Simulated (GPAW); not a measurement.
**Cu2O (Cuprite) in GPAW: convergence with response cutoff (eV)**

Input of the first run (response cutoff (eV) 10); the others differ in this setting and in those tied to it:

File run.py:

```python
import numpy as np
from ase.dft.bandgap import bandgap
from ase.io import write
from ase.spacegroup import crystal
from gpaw import GPAW, PW
from gpaw.response.df import DielectricFunction

# Cu 4b
# O 2a
atoms = crystal(['Cu', 'O'],
                basis=[[0.75, 0.25, 0.75],
                       [0.5, 0.5, 0.5]],
                spacegroup=224, setting=1,  # Pn-3m
                cellpar=[4.26, 4.26, 4.26, 90.0, 90.0, 90.0],
                primitive_cell=True)

calc = GPAW(mode=PW(550),
            xc='PBE',
            kpts={'size': (5, 5, 5), 'gamma': True},
            occupations={'name': 'fermi-dirac', 'width': 0.001},
            nbands=51,
            convergence={'density': 1e-06},
            maxiter=150,
            txt='gpaw.txt')
atoms.calc = calc
energy = atoms.get_potential_energy()
calc.write('gs.gpw')
write('result.traj', atoms)
print(f'Energy: {energy:.6f} eV')
print('Fermi level:', round(calc.get_fermi_level(), 4), 'eV')
print(f'Gap: {bandgap(calc)[0]:.4f} eV, direct: {bandgap(calc, direct=True)[0]:.4f} eV')

for size in [(7, 7, 7)]:
    name = 'x'.join(str(n) for n in size)
    dense = calc.fixed_density(kpts={'size': size, 'gamma': True},
                               nbands=106, convergence={'bands': 100},
                               update_fermi_level=True, txt=f'dense-{name}.txt')
    dense.write(f'{name}.gpw', mode='all')
    df = DielectricFunction(f'{name}.gpw', frequencies=np.array([0.0]), hilbert=False, eta=0.001,
                            ecut=10, nbands=100, intraband=False, txt=f'df-{name}.txt')
    for xc in ['RPA']:
        for direction in ['x', 'y', 'z', [0, 1, 1], [1, 0, 1], [1, 1, 0]]:
            e0, e = df.get_macroscopic_dielectric_constant(xc=xc, direction=direction)
            print(f'{name} {xc} {direction}: {e0:.4f} without, {e:.4f} with local fields')
```

Potentials or basis: GPAW PAW data sets (gpaw-data 1.2.1), pw.

Run with:

```sh
$ OMP_NUM_THREADS=1 python run.py
```

Hardware: 1 thread of Arm Neoverse V2, on a shared host.

Question: The values tried are 10, 20, 30, 50, 80, 120, 160, loosest first. From which on does the dielectric constant stay within 0.05 of the tightest run that finished?

Answer: From 120 on.

```csv
response cutoff (eV),dielectric constant,SCF cycles,CPU time (s),peak memory (GiB)
10,9.546,13,210,0.43
20,9.372,13,210,0.43
30,9.188,13,210,0.43
50,9.113,13,210,0.44
80,9.090,13,220,0.45
120,9.049,13,210,0.47
160,9.021,13,220,0.49
```

The tightest run that finished is the yardstick and may itself not be fully converged.

Caveat, for the tightest run too: the gap is small at this level, which inflates the dielectric constant; the long-wavelength limit can be off by several per cent where d states take part; an odd mesh through Γ misses points on the zone boundary, where band edges often lie.
